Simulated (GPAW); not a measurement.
## Te2Pd (Merenskyite) in GPAW: convergence with k mesh

Input of the first run (k mesh 2 × 2 × 1); the others differ in this setting and in those tied to it:

Contents of run.py:

```python
from ase.dft.bandgap import bandgap
from ase.io import read, write
from ase.units import GPa
from gpaw import GPAW, PW

atoms = read('Te2Pd.xyz')

calc = GPAW(mode=PW(600),
            xc='PBE',
            kpts={'size': (2, 2, 1), 'gamma': True},
            occupations={'name': 'fermi-dirac', 'width': 0.05},
            nbands=26,
            convergence={'density': 1e-05, 'energy': 1e-05},
            maxiter=100,
            txt='gpaw.txt')
atoms.calc = calc
energy = atoms.get_potential_energy()
forces = atoms.get_forces()
stress = atoms.get_stress()
calc.write('gs.gpw')
write('result.traj', atoms)
print(f'Energy: {energy:.6f} eV')
print('Forces (eV/A):')
print(forces.round(4))
print('Stress (GPa):', (stress / GPa).round(3))
print('Fermi level:', round(calc.get_fermi_level(), 4), 'eV')
print(f'Gap: {bandgap(calc)[0]:.4f} eV, direct: {bandgap(calc, direct=True)[0]:.4f} eV')
```

File Te2Pd.xyz:

```xyz
3
Lattice="4.0365000000 0.0000000000 0.0000000000 -2.0182500000 3.4957115424 0.0000000000 0.0000000000 0.0000000000 5.1262000000" Properties=species:S:1:pos:R:3 pbc="T T T"
Te     2.0182500002      1.1652371807      3.8446500000
Te    -0.0000000002      2.3304743617      1.2815500000
Pd     0.0000000000      0.0000000000      0.0000000000
```

Potentials or basis: GPAW PAW data sets (gpaw-data 1.2.1), pw.

The run is started by

```bash
$ OMP_NUM_THREADS=1 python run.py
```

Hardware: 1 thread of Arm Neoverse V1, with other jobs on the host.

```tsv
k mesh	energy less the tightest run, at zero smearing (meV/atom)	pressure (GPa)	largest force (eV/Å)	SCF cycles	CPU time (s)	peak memory (GiB)
2 × 2 × 1	1.71	6.87	0.330	11	5.1	0.15
3 × 3 × 2	51.74	7.51	0.823	11	9.7	0.16
4 × 4 × 3	-17.63	6.39	0.645	11	14	0.16
5 × 5 × 4	-5.36	6.15	0.817	11	23	0.17
6 × 6 × 4	0.28	6.19	0.914	11	32	0.18
7 × 7 × 5	-4.05	6.33	0.851	11	41	0.2
8 × 8 × 6	-0.83	6.23	0.937	11	63	0.22
10 × 10 × 7	0.00	6.28	0.892	11	100	0.27
```

Against the tightest run, the energy stays within 1 meV/atom from 8 × 8 × 6 on; the pressure stays within 0.1 GPa from 6 × 6 × 4 on. Not settled before the last step: the largest force (to 0.005 eV/Å). Meshes of other sizes hit other points, so gaps and Fermi surfaces needn't settle smoothly. The tightest run that finished is the yardstick and may itself not be fully converged.

Caveat, for the tightest run too: the cell's inner coordinates are idealised or old, which leaves forces on the atoms. Spin-orbit coupling is left out, which matters for the levels of Te.
